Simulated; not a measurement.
## NiO2: the effect of functional

Crystal: NiO2.

```xyz
3
Lattice="2.7416 0.0000 0.0000 -1.3708 2.3743 0.0000 0.0000 0.0000 4.5240" Properties=species:S:1:pos:R:3 pbc="T T T"
Ni    0.0000    0.0000    2.2620
O     0.0000    1.5829    1.3299
O     1.3708    0.7914    3.1941
```

The cell comes from a database or a generator and needn't be the stable form of this composition.

The cell isn't the ideal one: volume scaled by 0.94.

Alike in all runs:

| Property | Result |
| --- | --- |
| Program | unnamed code |
| Task | single point |
| Potentials or basis | all-electron LAPW, scalar-relativistic |
| Basis error allowed | 0.002 eV/atom |
| k mesh | 11 × 11 × 6 |
| Occupations | fermi-dirac, width 0.05 eV |
| Spin | collinear spin, ferromagnetic start |
| Starting moments | [1.0, 0.0, 0.0] μB |

| functional | cutoff | gap on the mesh (eV) | pressure (GPa) | largest force (eV/Å) |
| --- | --- | --- | --- | --- |
| LDA | 459 eV (chosen from the basis error) | ? | ? | ? |
| PBEsol | 460 eV (chosen from the basis error) | 0.97 | 8.6 | 0.41 |
| r2SCAN | 460 eV (chosen from the basis error) | 1.47 | 8.3 | 0.49 |

Problem. What does the run with functional LDA give?

Solution. gap on the mesh 0.89 eV; pressure 1.5 GPa; largest force 0.01 eV/Å.

Caveats: an odd mesh through Γ misses points on the zone boundary, where band edges often lie; the starting moments weren't kept.

Wall time of the runs with 3 atoms in the input: PBEsol single point, 29 s; LDA single point, 31 s; r2SCAN single point, 44 s. They ran on 4 threads of Intel Xeon at 2.7 GHz. Launch command: `dft run input.yaml --threads 4 --pin off --max-ram 12288MiB --backend cpu --events-out ev --progress --plain --runs-dir out`. This isn't a like-for-like benchmark. The hosts were shared with other jobs. The program was a development build.
